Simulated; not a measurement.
**Calculated electric field gradients for Li2Cr2O7**

The cell is a computed structure from the Materials Project (it need not be an observed phase), taken as it stands.

```cif
data_Li2Cr2O7
_symmetry_space_group_name_H-M 'C2/c'
_symmetry_Int_Tables_number 15
_cell_length_a 14.0879
_cell_length_b 7.6120
_cell_length_c 5.9306
_cell_angle_alpha 90.000
_cell_angle_beta 102.275
_cell_angle_gamma 90.000
loop_
_atom_site_label
_atom_site_type_symbol
_atom_site_symmetry_multiplicity
_atom_site_Wyckoff_symbol
_atom_site_fract_x
_atom_site_fract_y
_atom_site_fract_z
Li Li 8 f 0.8265 0.9306 0.1071
Cr Cr 8 f 0.3857 0.8103 0.1223
O9 O 8 f 0.3945 0.3041 0.3941
O11 O 8 f 0.3512 0.6746 0.3070
O13 O 8 f 0.3078 0.9693 0.0520
O21 O 4 e 0.5000 0.9041 0.2500
```

One atom of each set is listed; the run and its k-mesh use a cell of 22 atoms with edges of 8.01, 8.01, 5.93 Å.

The numbers come from a DFT calculation (r2SCAN, plane waves and PAW, scalar-relativistic, 500 eV cutoff, Γ-centred 4×4×4 k-points, Fermi–Dirac smearing 0.02 eV).

Conventions: |V_zz| ≥ |V_yy| ≥ |V_xx|, η = (V_xx − V_yy)/V_zz, C_Q = eQV_zz/h. ν_Q = 3|C_Q|/[2I(2I − 1)].

7Li: I = 3/2, Q = -40.10 mb; ⁵³Cr: I = 3/2, Q = -150.0 mb; O-17: I = 5/2, Q = -25.58 mb. Q values from Pyykkö, Mol. Phys. 116, 1328 (2018).

| site | atoms | first shell | C_Q (MHz) | η | ν_Q (MHz) |
| --- | --- | --- | --- | --- | --- |
| Li | 4 | 4 O at 2.01–2.19 Å; also 3 O at 2.67–3.30 Å | -0.175 | 0.40 | 0.087 |
| Cr | 4 | 4 O at 1.63–1.78 Å | -9.19 | 0.60 | 4.60 |
| O9 | 4 | 1 Cr at 1.64 Å, 1 Li at 2.01 Å, angle 148°; also 1 Li at 2.67 Å | 2.67 | 0.68 | 0.401 |
| O11 | 4 | 1 Cr at 1.65 Å, 1 Li at 2.05 Å; also 1 Li at 2.19 Å | 2.73 | 0.70 | 0.410 |
| O13 | 4 | 1 Cr at 1.63 Å, 1 Li at 2.07 Å, angle 153°; also 1 Li at 3.06 Å | 2.60 | 0.91 | 0.390 |
| O21 | 2 | 2 Cr at 1.78 Å, angle 133° | -3.90 | 0.40 | 0.585 |

At O21 V_zz runs parallel to the line that joins its two neighbours (within 1°).

At this cell the r2SCAN pressure is -7 GPa, so with r2SCAN the cell would shrink if it were relaxed. The entry's cell may itself be off. The largest force is 1.2 eV/Å, so the atoms aren't at the calculated equilibrium and relaxing them would move these values. With these PAW files V_zz is typically within 2 to 3 % of all-electron values, but misses above 10 % occur on Li.

The run behind this (22 atoms in its input) needed 1.8 min of wall time on one thread of Intel Xeon Platinum 8488C (Sapphire Rapids). Command: `dft run input.yaml --threads 1 --pin off --max-ram 2560MiB --backend cpu --events-out ev --progress --plain --runs-dir out`. The host was shared, and the program was a development build.
